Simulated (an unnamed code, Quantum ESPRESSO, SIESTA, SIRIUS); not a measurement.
**One calculation of CsCaF3, 4 ways**

```
Cs Ca F
1.0
     4.52053    0.00000    0.00000
     0.00000    4.52053    0.00000
     0.00000    0.00000    4.52053
Cs Ca F
1 1 3
Direct
  0.00000 0.00000 0.00000
  0.50000 0.50000 0.50000
  0.50000 0.50000 0.00000
  0.50000 0.00000 0.50000
  0.00000 0.50000 0.50000
```

The cell comes from a database or a generator and needn't be the stable form of this composition.

Alike in all runs: task band structure; functional LDA; k mesh 6 × 6 × 6; occupations fermi-dirac, width 0.05 eV; no spin polarisation; no spin-orbit coupling. LDA stands for any of its common fits. Pressure is positive in compression and, in plane waves, holds the error of the finite cutoff. Gaps are the smaller of the mesh's and the band path's.

```tsv
program and potentials	plane-wave cutoff (eV)	notes	band gap (eV)	pressure (GPa)
Quantum ESPRESSO, GBRV 1.5 LDA	612	-	6.81	-4.17
unnamed code, all-electron LAPW, scalar-relativistic	-	-	6.82	-4.08
SIRIUS, all-electron FP-LAPW, apw+lo standard	-	-	6.82	-
SIESTA, files PseudoDojo sr-lda-0.4.1-standard, DZP (energy shift 0.003 Ry; two zetas on semicore shells; d shell added on Cs, Ca)	-	atomic basis	6.75	-4.42
```

The band gap spans 6.75 (SIESTA, files PseudoDojo sr-lda-0.4.1-standard, DZP (energy shift 0.003 Ry; two zetas on semicore shells; d shell added on Cs, Ca)) to 6.82 eV (unnamed code, all-electron LAPW, scalar-relativistic), with all-electron results at 6.82. The pressure spans -4.42 (SIESTA, files PseudoDojo sr-lda-0.4.1-standard, DZP (energy shift 0.003 Ry; two zetas on semicore shells; d shell added on Cs, Ca)) to -4.08 GPa (unnamed code, all-electron LAPW, scalar-relativistic), with all-electron results at -4.08. Rows in atomic bases carry the error of their basis and grid, which can be large.

The functional is the same throughout but for its coding, so the spread measures potentials, basis and numerics; runs on potential files found faulty are left out.

Wall time with 5 atoms in the input: LDA band structure in the unnamed code, 8.6 s on 4 threads. The hosts were shared with other jobs. The unnamed code was a development build. The version of Quantum ESPRESSO was 7.5.
